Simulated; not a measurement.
ZrTiN2: the effect of functional

Crystal: ZrTiN2.

```
CELL_PARAMETERS angstrom
3.15874 0.00000 0.00000
0.00000 3.15874 0.00000
0.00000 0.00000 4.45966
ATOMIC_POSITIONS crystal
Zr 0.00000 0.00000 0.00000
Ti 0.50000 0.50000 0.50000
N 0.50000 0.50000 0.00000
N 0.00000 0.00000 0.50000
```

The cell comes from a database or a generator and needn't be the stable form of this composition.

Alike in all runs:

| Property | Result |
| --- | --- |
| Program | unnamed code |
| Task | band structure |
| Potentials or basis | all-electron LAPW, scalar-relativistic |
| Basis error allowed | 0.002 eV/atom |
| k mesh | 8 × 8 × 6 |
| Occupations | fermi-dirac, width 0.05 eV |
| Spin | no spin polarisation |

| functional | cutoff | pressure (GPa) |
| --- | --- | --- |
| PBEsol | 286 eV (chosen from the basis error) | ? |
| LDA | 285 eV (chosen from the basis error) | -15.3 |
| r2SCAN | 286 eV (chosen from the basis error) | -4.7 |

**Question.** What does the run with functional PBEsol give?

**Answer.** Pressure -10.0 GPa.

Wall-clock times with 4 atoms in the input: LDA band structure, 20 s; PBEsol band structure, 21 s; r2SCAN band structure, 24 s. They ran on 2 threads of Arm Neoverse V2. This isn't a like-for-like benchmark. The hosts were shared, so the times are rough. The program was a development build.
